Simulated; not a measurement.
# HfTe2: equation of state with PBEsol

The system is HfTe2.

```
Hf Te
1.0
     3.99240    0.00000    0.00000
    -1.99620    3.45752    0.00000
     0.00000    0.00000    7.03236
Hf Te
1 2
Direct
  0.00000 0.00000 0.00000
  0.66667 0.33333 0.75270
  0.33333 0.66667 0.24730
```

The cell is a database's computed one.

- Program: an electronic-structure code
- Task: equation of state
- Functional: PBEsol
- Potentials or basis: built-in PAW
- Cutoff: 420 eV
- Density cutoff: 1680 eV
- k mesh: 8 × 8 × 4
- Occupations: fermi-dirac, width 0.05 eV
- Spin: spin-orbit coupling, no magnetisation

| Item | Value |
| --- | --- |
| Equilibrium volume | 31.22 Å³/atom |
| Bulk modulus at fixed shape and positions | 62 GPa |
| Pressure derivative of the bulk modulus | 4.0 |

Energy against volume, from the lowest point:
```csv
volume (Å³/atom),energy (meV/atom)
30.416,4.04
31.063,0.00
31.711,1.28
32.358,7.34
33.005,17.73
33.652,32.02
34.299,49.85
```

All runs of the series together: 3.5 min on 2 threads of Arm Neoverse V2, with other jobs on the host.

Caveat: the cell was scaled at fixed shape and fractional positions, which overstates the stiffness of a crystal with free parameters, most of all of layers and chains; this functional lacks dispersion, which binds the layers, so the pressure and a relaxed spacing across them are unreliable.
